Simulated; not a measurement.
# NbN: response to strain, part 2 of 2

NbN is deformed so: equal xy, yz and zx engineering shear strains of +1 %. What stress and forces result, by LAPW, PAW and all-electron datasets made for the crystal?

DFT PBE; a database cell (COD). «Crystal datasets» are all-electron PAW datasets made for this crystal. Earlier steps stand in the parts before.

### Step 5. Datasets made for this crystal

input.yaml reads:

```yaml
crystal:
  lattice:
    - [0.021945, 2.2054725, 2.2054725]
    - [2.2054725, 0.021945, 2.2054725]
    - [2.2054725, 2.2054725, 0.021945]
  atoms:
    - { symbol: Nb, position: [0.5, 0.5, 0.5] }
    - { symbol: "N", position: [0.0, 0.0, 0.0] }
kpoints:
  mp_grid: { grid: [13, 13, 13] }
scf:
  occupations: { method: fermi_dirac, width: 0.08 }
hamiltonian:
  xc: pbe
  pseudopotentials: { kind: all_electron, datasets: crystal }
output:
  forces: true
  stress: true
  eigenvalues: true
  efg: { contact_densities: true }
```

The run is started by

```bash
> dft run input.yaml --threads 1 --pin off --max-ram 2048MiB --backend cpu --events-out ev --progress --plain --runs-dir out
```

What it wrote:

```text
hamiltonian.pseudopotentials.datasets: crystal makes datasets for this crystal and solves the spheres of its atoms anew in each pass: cutoff 360.0 eV, the density's 1440.0 eV; for an error of 0.50 meV an atom under PBE, 1.0 meV for the cell; an energy difference from a run of another recipe may be off by several times the error for the cell, under r2SCAN by more, where some 0.1 meV an atom stays at smaller errors; N in spheres of 0.995 Å, 5 of its electrons in bands; Nb in spheres of 1.196 Å, 13 of its electrons in bands
band count auto-derived: 15 (N_el = 18.0; filled up to band 9; 13 by the electrons, moments and atoms)
Nb: output.efg is read without spin–orbit coupling, which moves field gradients at and beside such atoms by some per cent and up to a factor of two; PAW files take it under magnetization.noncollinear and magnetization.spin_orbit
Engine: dft
Pseudopotentials: kind: all_electron
Pseudopotential: Nb, paw, valence charge 13, recommended cutoff 360 eV (normal), Koelling and Harmon's equation, gaussian nucleus
Pseudopotential: N, paw, valence charge 5, recommended cutoff 360 eV (normal), Koelling and Harmon's equation, gaussian nucleus
Functional definition: PBE
  parameter kappa = 0.804
  parameter beta = 0.06672455060314922
  exchange = pbe_x(kappa = kappa, mu = beta*pi^2/3)
  correlation = pbe_c(beta = beta)
Crystal: 2 atoms, lattice volume = 21.135 Å³
Basis set: ecut = 360 eV, 331 PW (Γ), exchange–correlation on 40×40×40 points (8 copies of the dense FFT grid, shifted against one another)
Bands: 15, of which v1, the nominal top of the filled ones, is band 9 counted from 1 (8 counted from 0)
Symmetry: 12 space group operations
Space group: R-3m (ITA 166), of the structure as read, at distance tolerance 2.8e-5 Å
k-points: 231 of 2197
Non-local potential: Nb, projectors of the file, l = 0: 2, l = 1: 2, l = 2: 1
Non-local potential: N, projectors of the file, l = 0: 1, l = 1: 2
PAW form: soft (Blöchl's): semilocal exchange-correlation on the pseudo side does not see the compensation charge
PAW one-centre angular grid: Nb, 590 points (default); XC on its mesh's 1843 points in the sphere
PAW one-centre angular grid: N, 110 points (default); XC on its mesh's 1955 points in the sphere
Initial density: superposition of atomic densities (neutral atoms: chi_scale 0, normalization atom)
Initial wavefunctions: pseudopotential atomic-orbital guess
Functional: x = pbe(κ = 0.804, μ = 0.2195149727645171), c = pbe(β = 0.06672455060314922)
iter 1 solved again at ethr=7.75e-2 eV; its pass at ethr=1.00e-1 eV (dr2=1.39e1 eV) is discarded
SCF iter   1: F=—  HF=-105441.100574 eV  |F-HF|=—  |Δ(HF+E_count)|=         —  Δρ=2.26e-1  dr2=1.34e1  ethr=7.75e-2  ⟨swp⟩=2.0  Hψ=18677  notcnv=0
preconditioner: auto → none  [metal: Δε(μ)=0.026 eV  Ē_g=22.497 eV  σ=0.080 eV  W_gap=0.08  n_scr=8 (ndim 8)  ℏωp=32.3 eV  f_vac=0.000  D(μ)=0.86/eV (n_scr^D=8)  sad-step TF]
iter 2 solved again at ethr=5.87e-3 eV; its pass at ethr=7.42e-2 eV (dr2=1.06e0 eV) is discarded
SCF iter   2: F=—  HF=-105438.040154 eV  |F-HF|=—  |Δ(HF+E_count)|=    3.06e0  Δρ=6.34e-2  dr2=1.03e0  ethr=5.87e-3  ⟨swp⟩=2.2  Hψ=13914  notcnv=0  defer=13
SCF iter   3: F=—  HF=-105437.802940 eV  |F-HF|=—  |Δ(HF+E_count)|=   2.37e-1  Δρ=4.64e-2  dr2=2.89e-1  ethr=5.74e-3  ⟨swp⟩=3.2  Hψ=8650  notcnv=0  defer=7
SCF iter   4: F=—  HF=-105437.787167 eV  |F-HF|=—  |Δ(HF+E_count)|=   1.58e-2  Δρ=1.72e-2  dr2=3.12e-2  ethr=1.61e-3  ⟨swp⟩=2.2  Hψ=6980  notcnv=0  defer=19
SCF iter   5: F=—  HF=-105437.782112 eV  |F-HF|=—  |Δ(HF+E_count)|=   5.06e-3  Δρ=3.66e-3  dr2=2.50e-3  ethr=1.73e-4  ⟨swp⟩=3.1  Hψ=9491  notcnv=0  defer=7
SCF iter   6: F=—  HF=-105437.782296 eV  |F-HF|=—  |Δ(HF+E_count)|=   1.84e-4  Δρ=9.51e-4  dr2=7.63e-5  ethr=1.39e-5  ⟨swp⟩=3.0  Hψ=6049  notcnv=0  defer=2
SCF iter   7: F=—  HF=-105437.782273 eV  |F-HF|=—  |Δ(HF+E_count)|=   2.31e-5  Δρ=2.37e-4  dr2=5.77e-6  ethr=4.24e-7  ⟨swp⟩=3.0  Hψ=8689  notcnv=0
SCF iter   8: F=-105437.782273 eV  HF=-105437.782273 eV  |F-HF|=3.26e-9  |Δ(HF+E_count)|=   3.81e-8  Δρ=2.49e-5  dr2=4.74e-8  ethr=3.21e-8  ⟨swp⟩=3.0  Hψ=6039  notcnv=0
SCF 1 converged in 8 iterations: F = -105437.782273 eV  dr2 = 4.74e-8
  Residual-converged pass: ⟨swp⟩=4.0  Hψ=8536  notcnv=0  max |occ|·‖R‖ = 5.1e-6 eV (tolerance 5.3e-6 eV)  dr2=4.78e-8  dr2_onsite=5.76e-8  max |Δocc| = 8.6e-8
SCF converged after 8 iterations
Free energy (F): -105437.782273 eV
Harris-Foulkes:  -105437.782273 eV  (|F-HF|=3.26e-9)
Internal energy: -105437.764678 eV  (E = F + TS)
E sigma→0 (E₀):  -105437.773476 eV
Entropy (-TS):   -0.017595 eV (-8.798 meV/atom)
Past the cutoff: the bands carry plane waves up to 1.75 times it, of which those up to 1.5 times it add -0.000248 eV an atom, each by itself; the spheres take 0.000112 eV an atom off the energy for waves past 1.75 times it
By the cutoff:   a pressure is off by up to 0.006 GPa (1.2 times the spheres' own share and the shells' term, over an atom's volume, and 0.004 GPa: a bound that held against runs at twice the plane waves)
Past the cutoffs: a stress includes 0.0022 GPa for waves and charges beyond them, in addition to the slope of what the spheres take
In the spheres:  the bands' charges fall short by 1.6e-6 e at most (sound up to 1e-3)
Fermi energy:    22.560124 eV
--- Per-component energies (eV) ---
  The terms above E_closure are by the made datasets' own strengths, without shells solved beside the bands.
--- Forces (eV/Å), atoms counted from 1 ---
  atom   1  Nb    -0.00000000     0.00000000     0.00000000
  atom   2  N     -0.00000000    -0.00000000     0.00000000
  max |Σ_I F_I| component: 8.41e-30 eV/Å
--- Stress (GPa, compression-positive) ---
        7.100359      -0.873361      -0.873361
       -0.873361       7.100359      -0.873361
       -0.873361      -0.873361       7.100359
  P = ⅓ Tr σ = 7.1004 GPa (71.004 kbar)
--- PAW observables at the nuclei: V_zz in 10²¹ V/m², potentials from the cell's mean, atoms counted from 1 ---
  atom   1  Nb V_zz =    +0.038902   η = 0.0000   by run symmetry: allowed
            electrostatic potential = -6145.675723 V   contact ρ = 540962.393783 e/Å³
  atom   2  N  V_zz =    +0.078172   η = 0.0000   by run symmetry: allowed
            electrostatic potential = -526.343098 V   contact ρ = 1414.716622 e/Å³
--- Band table (eV; the first three rows and the last of 231) ---
  k-point 0: bands = ["-33.8240", "-9.5071", "-9.4721", "-9.4721", "4.9242", "19.1541", "19.2373", "19.2373", "20.3980", "20.6072", "20.6072", "22.4204", "22.4204", "25.8280"]
  k-point 1: bands = ["-33.8160", "-9.5458", "-9.5058", "-9.4781", "5.0547", "18.5586", "18.6346", "18.7233", "20.6330", "20.8112", "20.9309", "23.0183", "23.0207", "26.1820"]
  k-point 2: bands = ["-33.7939", "-9.7260", "-9.5224", "-9.4948", "5.4205", "17.3398", "17.7006", "17.8093", "21.1098", "21.2766", "21.3863", "24.3124", "24.3167", "27.0432"]
  k-point 230: bands = ["-33.6897", "-10.5260", "-9.6031", "-9.5668", "7.3422", "13.5712", "15.6249", "15.6715", "23.6793", "23.9242", "24.3616", "27.5426", "29.1843", "29.2500"]
```

Run time: 25 s. Hardware: 1 thread of Arm Neoverse V1, shared host; peak memory 0.62 GiB.

This run gives: pressure 7.10 GPa; no gap; Vzz Nb1 0.04 (η = 0.00), N2 0.08 (η = 0.00) (10²¹ V/m²).

### Step 6. Side by side

Stress (GPa, compression positive):

```csv
method,xx,yy,zz,yz,xz,xy
LAPW,7.10,7.10,7.10,-0.87,-0.87,-0.87
PAW,7.14,7.14,7.14,-0.87,-0.87,-0.87
crystal datasets,7.10,7.10,7.10,-0.87,-0.87,-0.87
```

```
          method  pressure (GPa)  Vzz Nb1 (10²¹ V/m²)  Vzz N2 (10²¹ V/m²)  SCF cycles, by the record's count   time
            LAPW            7.10                    –                   –                                 10   82 s
             PAW            7.14                 0.04                0.08                                  6  7.4 s
crystal datasets            7.10                 0.04                0.08                                  8   25 s
```

### Step 7. Summary of results

This closing draws on all 2 parts.

| quantity | value |
| --- | --- |
| pressure | LAPW 7.10, PAW 7.14, crystal datasets 7.10 GPa |
| largest shear or deviatoric stress (LAPW) | 0.87 GPa |

What this shows: The largest part of the stress beyond the pressure is 0.87 GPa in size; the atoms are carried along and not relaxed. No run of the undeformed cell stands beside it, so pressure and stress hold what the given cell had before the change, as far as its symmetry allows. PAW: stress within 0.05 GPa of LAPW. Crystal datasets: stress within 0.01 GPa of LAPW.
